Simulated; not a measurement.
## Stationary points along a deformation path in ZrHg

Level of theory: DFT PBEsol, scalar-relativistic, plane waves, PAW. Cutoff 420 eV, Γ-centred 16×16×12 k-points, Gaussian smearing of 0.15 eV. Spin–orbit coupling is left out, which can shift energies with elements as heavy as these. No spin polarisation. Energies are free energies at this smearing, counted from the undisturbed cell; pressure is positive in compression.

The undisturbed cell (as given, not relaxed at this level; it stands at -0.7 GPa, and it needn't be the usual structure):

```yaml
crystal:
  lattice:
    - [3.14700, 0.00000, 0.00000]
    - [0.00000, 3.14700, 0.00000]
    - [0.00000, 0.00000, 4.17000]
  atoms:
    - { symbol: Zr, position: [0.50000, 0.50000, 0.50000] }
    - { symbol: Hg, position: [0.00000, 0.00000, 0.00000] }
```

At fixed volume and fractional coordinates, lengths along (0.000, 0.000, 1.000) are scaled against those across it; ρ is that ratio over its starting value. V = 20.649 Å³/atom. Δσ is the stress along the axis less the mean stress across it (compression positive).

| ρ | ΔE (meV/atom) | Δσ (GPa) | space group |
| --- | --- | --- | --- |
| 0.800 | 43.5 | -0.35 | P4/mmm |
| 0.850 | 38.1 | 2.31 | P4/mmm |
| 0.920 | 17.8 | 3.23 | P4/mmm |
| 0.960 | 6.8 | 2.62 | P4/mmm |
| 1.000 | 0.0 | 1.14 | P4/mmm |
| 1.050 | 0.0 | -1.25 | P4/mmm |
| 1.100 | 10.9 | -4.25 | P4/mmm |
| 1.200 | 63.9 | -9.67 | P4/mmm |
| 1.300 | 141.6 | -13.46 | P4/mmm |

How does the stress give the slope of the energy, and where is the energy stationary?

Along the path d ln(length) is 2/3 d ln ρ on the axis and −1/3 d ln ρ across it, so dE/d ln ρ = −(2/3) V Δσ: the energy falls with ρ where Δσ is positive. Δσ vanishes or changes sign between ρ = 0.800 and 0.850, a maximum (near 0.81 by linear interpolation); between ρ = 1.000 and 1.050, a minimum (near 1.02 by linear interpolation). Pairs of stationary points between two samples would go unseen, and could change a minimum read from distant neighbours into a maximum.

Integrate that slope from ρ = 1 to 0.850 by the trapezoid rule.

With V/N in Å³ and 1 eV/Å³ = 160.2 GPa the slopes at ρ = 1.000, 0.960, 0.920, 0.850 are -98, -226, -278, -198 meV/atom per unit of ln ρ. The steps add 6.6 + 10.7 + 18.8 = 36.1 meV/atom, against 38.1 from the energies; the trapezoid rule misses the curvature of the slope within each step.

In a metal these slopes depend on the k mesh and the smearing.

Run times: 9 of the runs behind this (PBEsol single point; inputs of 2 atoms) took 11 to 17 s of wall time each (median 15 s), on one thread of Arm Neoverse V1. Launch command: `dft run input.yaml --threads 1 --pin off --max-ram 2560MiB --backend cpu --events-out ev --progress --plain --runs-dir out`. The hosts were shared, and the program was a development build.
